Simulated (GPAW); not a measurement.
# InRh (Pm-3m) in GPAW: single point with PBE

Aim: the single point of InRh with PBE.

Program: GPAW 26.7.0. These are calculated values, not measurements. Logs are shortened: lines on timing, memory, paths and dates and some standing lists are left out, and cuts for length are marked. The log counts tension as positive stress, the text compression.

## (1) The crystal as given

It takes space group Pm-3m (No. 221, cubic). The conventional cell has a = 3.196 Å, b = 3.196 Å, c = 3.196 Å, α = 90.00°, β = 90.00°, γ = 90.00°. In (site symmetry m-3m) has 8 Rh at 2.77 Å as nearest neighbours. Rh (site symmetry m-3m) is surrounded by 8 In at 2.77 Å.

## (2) Single point, PBE

Input file run.py:

```python
from ase import Atoms
from ase.dft.bandgap import bandgap
from ase.io import write
from ase.units import GPa
from gpaw import GPAW, PW

atoms = Atoms(['In', 'Rh'],
              cell=[[3.196, 0.0, 0.0],
                    [0.0, 3.196, 0.0],
                    [0.0, 0.0, 3.196]],
              scaled_positions=[[0.5, 0.5, 0.5],
                                [0.0, 0.0, 0.0]],
              pbc=True)

calc = GPAW(mode=PW(450),
            xc='PBE',
            kpts={'size': (7, 7, 7), 'gamma': True},
            occupations={'name': 'fermi-dirac', 'width': 0.05},
            nbands=25,
            maxiter=120,
            txt='gpaw.txt')
atoms.calc = calc
energy = atoms.get_potential_energy()
forces = atoms.get_forces()
stress = atoms.get_stress()
calc.write('gs.gpw')
write('result.traj', atoms)
print(f'Energy: {energy:.6f} eV')
print('Forces (eV/A):')
print(forces.round(4))
print('Stress (GPa):', (stress / GPa).round(3))
print('Fermi level:', round(calc.get_fermi_level(), 4), 'eV')
print(f'Gap: {bandgap(calc)[0]:.4f} eV, direct: {bandgap(calc, direct=True)[0]:.4f} eV')
```

Potentials or basis: GPAW PAW data sets (gpaw-data 1.2.1), pw.

On the command line:

```console
$ OMP_NUM_THREADS=1 python run.py
```

gpaw.txt:

```text
__  _  _
 | _ |_)|_||  |
 |__||  | ||/\| - 26.7.0

Input parameters:
  mode=PW(ecut=450.00000000000006),
  kpts=MonkhorstPack(size=(7, 7, 7), gamma=True),
  maxiter=120,
  nbands=25,
  occupations=Occupations(name='fermi-dirac', width=0.05),
  xc=XC(name='PBE')

Diagonalizing LCAO Hamiltonian
Converting LCAO to pw mode
   .-------.
  /|       |
 * |       |
 | |  In   |
 | .-------.
 |/       /
 Rh------*

Atoms  # Å, Bohr magnetons
|   | symbol |        x |        y |        z |    initial magnetic moments |
|---|--------|----------|----------|----------|-----------------------------|
| 0 |     In | 1.598000 | 1.598000 | 1.598000 | ( 0.0000,  0.0000,  0.0000) |
| 1 |     Rh | 0.000000 | 0.000000 | 0.000000 | ( 0.0000,  0.0000,  0.0000) |

Unit cell  # Å
| periodic |        x |        y |        z |  lengths |    angles |
|----------|----------|----------|----------|----------|-----------|
|      yes | 3.196000 | 0.000000 | 0.000000 | 3.196000 | 90.000000 |
|      yes | 0.000000 | 3.196000 | 0.000000 | 3.196000 | 90.000000 |
|      yes | 0.000000 | 0.000000 | 3.196000 | 3.196000 | 90.000000 |

Number of symmetries: 48
Symmetry operations  # r_c * U_cc + t_c -> r_c
|    | kind |            matrix            |
|----|------|------------------------------|
|  0 |  E   |  1, 0, 0,  0, 1, 0,  0, 0, 1 |
|  1 |  σ   |  1, 0, 0,  0, 1, 0,  0, 0,-1 |
|  2 |  σ   |  1, 0, 0,  0, 0, 1,  0, 1, 0 |
|  3 |  C4  |  1, 0, 0,  0, 0, 1,  0,-1, 0 |
|  4 |  C4  |  1, 0, 0,  0, 0,-1,  0, 1, 0 |
|  5 |  σ   |  1, 0, 0,  0, 0,-1,  0,-1, 0 |
|  6 |  σ   |  1, 0, 0,  0,-1, 0,  0, 0, 1 |
|  7 |  C2  |  1, 0, 0,  0,-1, 0,  0, 0,-1 |
|  8 |  σ   |  0, 1, 0,  1, 0, 0,  0, 0, 1 |
|  9 |  C2  |  0, 1, 0,  1, 0, 0,  0, 0,-1 |
| 10 |  C3  |  0, 1, 0,  0, 0, 1,  1, 0, 0 |
| 11 |  S6  |  0, 1, 0,  0, 0, 1, -1, 0, 0 |
| 12 |  S6  |  0, 1, 0,  0, 0,-1,  1, 0, 0 |
| 13 |  C3  |  0, 1, 0,  0, 0,-1, -1, 0, 0 |
| 14 |  C4  |  0, 1, 0, -1, 0, 0,  0, 0, 1 |
| 15 |  S4  |  0, 1, 0, -1, 0, 0,  0, 0,-1 |
| 16 |  C3  |  0, 0, 1,  1, 0, 0,  0, 1, 0 |
| 17 |  S6  |  0, 0, 1,  1, 0, 0,  0,-1, 0 |
| 18 |  σ   |  0, 0, 1,  0, 1, 0,  1, 0, 0 |
| 19 |  C4  |  0, 0, 1,  0, 1, 0, -1, 0, 0 |
| 20 |  C2  |  0, 0, 1,  0,-1, 0,  1, 0, 0 |
| 21 |  S4  |  0, 0, 1,  0,-1, 0, -1, 0, 0 |
| 22 |  S6  |  0, 0, 1, -1, 0, 0,  0, 1, 0 |
| 23 |  C3  |  0, 0, 1, -1, 0, 0,  0,-1, 0 |
| 24 |  S6  |  0, 0,-1,  1, 0, 0,  0, 1, 0 |
| 25 |  C3  |  0, 0,-1,  1, 0, 0,  0,-1, 0 |
| 26 |  C4  |  0, 0,-1,  0, 1, 0,  1, 0, 0 |
| 27 |  σ   |  0, 0,-1,  0, 1, 0, -1, 0, 0 |
| 28 |  S4  |  0, 0,-1,  0,-1, 0,  1, 0, 0 |
| 29 |  C2  |  0, 0,-1,  0,-1, 0, -1, 0, 0 |
| 30 |  C3  |  0, 0,-1, -1, 0, 0,  0, 1, 0 |
| 31 |  S6  |  0, 0,-1, -1, 0, 0,  0,-1, 0 |
| 32 |  C4  |  0,-1, 0,  1, 0, 0,  0, 0, 1 |
| 33 |  S4  |  0,-1, 0,  1, 0, 0,  0, 0,-1 |
| 34 |  S6  |  0,-1, 0,  0, 0, 1,  1, 0, 0 |
| 35 |  C3  |  0,-1, 0,  0, 0, 1, -1, 0, 0 |
| 36 |  C3  |  0,-1, 0,  0, 0,-1,  1, 0, 0 |
| 37 |  S6  |  0,-1, 0,  0, 0,-1, -1, 0, 0 |
| 38 |  σ   |  0,-1, 0, -1, 0, 0,  0, 0, 1 |
| 39 |  C2  |  0,-1, 0, -1, 0, 0,  0, 0,-1 |
| 40 |  σ   | -1, 0, 0,  0, 1, 0,  0, 0, 1 |
| 41 |  C2  | -1, 0, 0,  0, 1, 0,  0, 0,-1 |
| 42 |  C2  | -1, 0, 0,  0, 0, 1,  0, 1, 0 |
| 43 |  S4  | -1, 0, 0,  0, 0, 1,  0,-1, 0 |
| 44 |  S4  | -1, 0, 0,  0, 0,-1,  0, 1, 0 |
| 45 |  C2  | -1, 0, 0,  0, 0,-1,  0,-1, 0 |
| 46 |  C2  | -1, 0, 0,  0,-1, 0,  0, 0, 1 |
| 47 |  i   | -1, 0, 0,  0,-1, 0,  0, 0,-1 |

BZ-sampling:
  Number of BZ points: 343
  Number of IBZ points: 20

  Monkhorst-Pack size: [7, 7, 7]
  Monkhorst-Pack shift: [0, 0, 0]

K-points  # in reciprocal-cell coordinates
|     |                                coordinates |     weight |
|-----|--------------------------------------------|------------|
|   0 | (  0.00000000,   0.00000000,   0.00000000) | 0.00291545 |
|   1 | (  0.14285714,   0.00000000,   0.00000000) | 0.01749271 |
|   2 | (  0.14285714,   0.14285714,   0.00000000) | 0.03498542 |
|   3 | (  0.14285714,   0.14285714,   0.14285714) | 0.02332362 |
|   4 | (  0.28571429,   0.00000000,   0.00000000) | 0.01749271 |
|   5 | (  0.28571429,   0.14285714,   0.00000000) | 0.06997085 |
|   6 | (  0.28571429,   0.14285714,   0.14285714) | 0.06997085 |
|   7 | (  0.28571429,   0.28571429,   0.00000000) | 0.03498542 |
|   8 | (  0.28571429,   0.28571429,   0.14285714) | 0.06997085 |
|   9 | (  0.28571429,   0.28571429,   0.28571429) | 0.02332362 |
| ... |                                            |            |
|  19 | (  0.42857143,   0.42857143,   0.42857143) | 0.02332362 |

Plane wave coefficients: 739
Cutoff: 450.00000000000006 eV

Spin-components: 1 (collinear spins)
Bands:           25
Projectors:      12
Spin-degeneracy: 2
Datatype:        complex128

Parallelization:
  kpt:    1
  domain: 1
  band:   1

Density:
  Valence electrons: 28.0
  Components: 1
  Grid points: [16 16 16]
  Charge: 0.0  # |e|

Potential:
  Grid points: [16 16 16]

species:
  In:
    name:    Indium
    Z:       49.0
    valence: 13
    core:    36
    charge:  0.0  # [|e|]
    compensation charges:
      type: gauss
      rc: 0.36  # [Å]
      lmax: 2
    cutoffs:
      filter: 2.09  # [Å]
      core: 2.48  # [Å]
    projectors
    | kind |    occ | energy [eV] | rcut [Å] |
    |------|--------|-------------|----------|
    |   5s |  2.000 |      -8.203 |    1.185 |
    |   5p |  1.000 |      -2.521 |    1.244 |
    |   4d | 10.000 |     -18.629 |    1.148 |
    |    s |        |      19.008 |    1.185 |
    |    p |        |      24.691 |    1.244 |
    |    d |        |       8.583 |    1.148 |

    Using partial waves for In as LCAO basis

  Rh:
    name:    Rhodium
    Z:       45.0
    valence: 15
    core:    30
    charge:  0.0  # [|e|]
    compensation charges:
      type: gauss
      rc: 0.38  # [Å]
      lmax: 2
    cutoffs:
      filter: 2.48  # [Å]
      core: 2.35  # [Å]
    projectors
    | kind |    occ | energy [eV] | rcut [Å] |
    |------|--------|-------------|----------|
    |   5s |  1.000 |      -4.297 |    1.270 |
    |   4p |  6.000 |     -50.429 |    1.381 |
    |   5p |  0.000 |      -0.852 |    1.381 |
    |   4d |  8.000 |      -5.942 |    1.244 |
    |    s |        |      22.915 |    1.270 |
    |    d |        |      21.270 |    1.244 |

    Using partial waves for Rh as LCAO basis

Reference energy: -290110.066660  # eV

eigensolver:
  PPCG
  Converge bands: occupied
  niter=2

density mixing:
  MSR1-Mixer
  Pratt-step length: 0.05
  Maximum mixing coefficient: 0.75
  Old densities: 10
  SVD Regularization: 0.005
  Good broyden scale: 1.0
  Trust region scale: 1.0
  Backstep threshold: 4.0
  History deletion threshold: 6.0
  Fourier metric: weight=20.0, sigma=0.015

occupation numbers:
  Fermi-Dirac:
    width: 0.0500  # eV

poisson solver:
  ecut: 3600.0000000000005  # eV

xc functional:
  name: PBE with 2 nearest neighbor stencil

convergence criteria:
- Maximum [total energy] change in last 3 cyles: 0.0005 eV / valence electron
- Maximum integral of absolute [dens]ity change: 0.0001 electrons / valence electron
- Maximum integral of absolute [eigenst]ate change: 4e-08 eV^2 / valence electron
maximum number of iterations: 120

SCF iterations
|iter     | |      energy | eigst |  dens |
|---------|-|-------------|-------|-------|
|iter:   1| |  -11.098926 | -0.05 |       |
|iter:   2| |  -11.049526 | -2.50 | -1.36 |
|iter:   3| |  -10.832195 | -2.30 | -1.40 |
|iter:   4| |  -10.820932 | -3.20 | -1.86 |
|iter:   5| |  -10.821217c| -4.19 | -2.44 |
|iter:   6| |  -10.820883c| -4.82 | -2.71 |
|iter:   7| |  -10.820897c| -5.90 | -3.32 |
|iter:   8| |  -10.820899c| -6.74 | -3.88 |
|iter:   9| |  -10.820899c| -7.63c| -4.84c|

Converged in 9 steps
Energy contributions relative to reference atoms: (reference = -290110.066660)

Energy contributions:
  Kinetic:          19.853624
  Coulomb:         -17.934951
  Zero:              0.057435
  External:          0.000000
  Xc:              -12.791053
  Entropy:          -0.011910
  Spinorbit:         0.000000
  ----------------------------
  Free energy:     -10.826854
  Extrapolated:    -10.820899

dipole moment: (-9.480021, -9.480021, -9.480021)  # |e|*Ang

Fermi level: 11.220
Eigenvalues  # (at kpt = [0.000, 0.000, 0.000])
| band index |      eig [eV] | occ [0-2] |
|------------|---------------|-----------|
|          0 |       -34.971 |     2.000 |
|        ... |               |           |
|          6 |        -3.307 |     2.000 |
|          7 |        -3.307 |     2.000 |
|          8 |         0.678 |     2.000 |
|          9 |         7.763 |     2.000 |
|         10 |         7.763 |     2.000 |
|         11 |         9.926 |     2.000 |
[... 8 lines left out ...]
|         20 |        27.441 |     0.000 |
|         21 |        27.441 |     0.000 |
|        ... |               |           |
|         24 |        34.477 |     0.000 |

No gap
No difference between direct/indirect transitions

Forces  # eV/Ang
|        x |       y |        z |
|----------|---------|----------|
| -0.00000 | 0.00000 | -0.00000 |  # In   0
|  0.00000 | 0.00000 |  0.00000 |  # Rh   1

Stress tensor  # eV/Ang^3
|         x |         y |         z |
|-----------|-----------|-----------|
| -0.030236 |  0.000000 |  0.000000 |
|  0.000000 | -0.030236 |  0.000000 |
|  0.000000 |  0.000000 | -0.030236 |

# Writing to gs.gpw (mode='')
```

Run time: 6.7 s. Hardware: 1 thread of Arm Neoverse V1, shared host; peak memory 0.16 GiB.

What came out:

| Property | Result |
| --- | --- |
| Free energy | -10.8269 eV |
| Pressure | 4.8 GPa |
| Band gap on the k mesh | none (metal or under the smearing width) |

Caveat: the cutoff is short for stress and forces, so pressures can be off by a GPa or more.
